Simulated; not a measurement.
The system is FePbO3.

```xyz
5
Lattice="3.9475 0.0000 0.0000 0.0000 3.9475 0.0000 0.0000 0.0000 3.9475" Properties=species:S:1:pos:R:3 pbc="T T T"
Pb    0.0000    0.0000    0.0000
Fe    1.9738    1.9738    1.9738
O     0.0000    1.9738    1.9738
O     1.9738    0.0000    1.9738
O     1.9738    1.9738    0.0000
```

Measurements of this composition are mostly on another form, of space group No. 63.

Program: an electronic-structure code. Alike in all runs: task single point; level PBEsol; potentials or basis built-in PAW; cell as given; k mesh 6 × 6 × 6; cutoff (eV) 420; smearing fermi-dirac 0.05 eV.

Question: Order these runs on this cell by their pressure, lowest first.
A. spin collinear, ferromagnetic start; fixed moment (μB) 2.2
B. spin collinear, ferromagnetic start; fixed moment (μB) 3.0
C. spin collinear, program default start; fixed moment (μB) 0.0
D. spin collinear, ferromagnetic start; fixed moment (μB) 6.0
E. spin collinear, ferromagnetic start; fixed moment (μB) 3.8

Answer: C (-20.4 GPa), A (-17.9 GPa), B (-15.9 GPa), E (-13.0 GPa), D (2.6 GPa).

Caveats: the total moment is fixed, so each spin has its own Fermi level; the PAW data sets come from PBE, with cores solved anew for the run's functional, which leaves a small shift of forces and pressure; the thresholds are loose for stress; a cell with one magnetic atom can't hold antiferromagnetic order, which such compounds often take (some runs).

Run times: 5 timed runs behind this (PBEsol single point; inputs of 5 atoms) took 2.8 to 5.4 s of wall time each (median 4.5 s), on 2 threads of Arm Neoverse V2. Launch command: `dft run input.yaml --threads 2 --pin off --max-ram 5632MiB --backend cpu --events-out ev --progress --plain --runs-dir out`. The hosts were shared, and the program was a development build.
